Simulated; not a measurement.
The system is SnS.

```
Sn S
1.0
    11.20000    0.00000    0.00000
     0.00000    3.98700    0.00000
     0.00000    0.00000    4.33400
Sn S
4 4
Cartesian
  9.8627 2.9903 3.8148
  6.9373 0.9968 1.6478
  4.2627 2.9903 2.6862
  1.3373 0.9968 0.5192
  1.6710 2.9903 2.2567
  3.9290 0.9968 0.0897
  7.2710 2.9903 4.2443
  9.5290 0.9968 2.0773
```

* Program: an electronic-structure code
* Task: relaxation of cell and atoms
* Functional: PBEsol
* Dispersion: D4
* Potentials or basis: built-in PAW
* Cutoff: 420 eV (not typed: the program's choice for these potentials)
* k mesh: 3 × 7 × 6
* Occupations: fermi-dirac, width 0.05 eV
* Spin: no spin polarisation

At the start: volume 24.19 Å³/atom.

Q: Where does the relaxation end?

A: It ends after 8 steps and the volume is 22.61 Å³/atom (-6.5 %); space group Pnma (No. 62, to 0.05 Å).

The path:
```csv
step,energy change (eV),largest force (eV/Å),volume (Å³)
1,0.0000,0.0631,193.53
2,-0.0926,0.0481,184.39
3,-0.0985,0.1070,180.58
4,-0.1049,0.0319,180.93
5,-0.1064,0.0070,181.08
6,-0.1066,0.0078,180.90
7,-0.1067,0.0019,180.87
8,-0.1044,0.0019,180.87
```

Final structure:
```xyz
8
Lattice="10.9866 0.0000 0.0000 0.0000 3.9666 0.0000 0.0000 0.0000 4.1504" Properties=species:S:1:pos:R:3 pbc="T T T"
Sn    9.6915    2.9749    3.7369
Sn    6.7883    0.9916    1.6617
Sn    4.1983    2.9749    2.4887
Sn    1.2950    0.9916    0.4135
S     1.5983    2.9749    2.1785
S     3.8950    0.9916    0.1033
S     7.0916    2.9749    4.0471
S     9.3883    0.9916    1.9719
```

Caveat: the plane-wave basis is chosen anew once the cell has moved, so the energies of steps on either side of that aren't comparable; the PAW data sets come from PBE, with cores solved anew for the run's functional, which leaves a small shift of forces and pressure.

Run time: the PBEsol+D4 cell relaxation behind this (8 atoms in its input) needed 27 s on 4 threads of Intel Xeon 6975P-C (Granite Rapids), with a peak memory of 0.75 GiB. The command was `dft run input.yaml --threads 4 --pin off --max-ram 11264MiB --backend cpu --events-out ev --progress --plain --runs-dir out`. The host was shared, and the program was a development build.
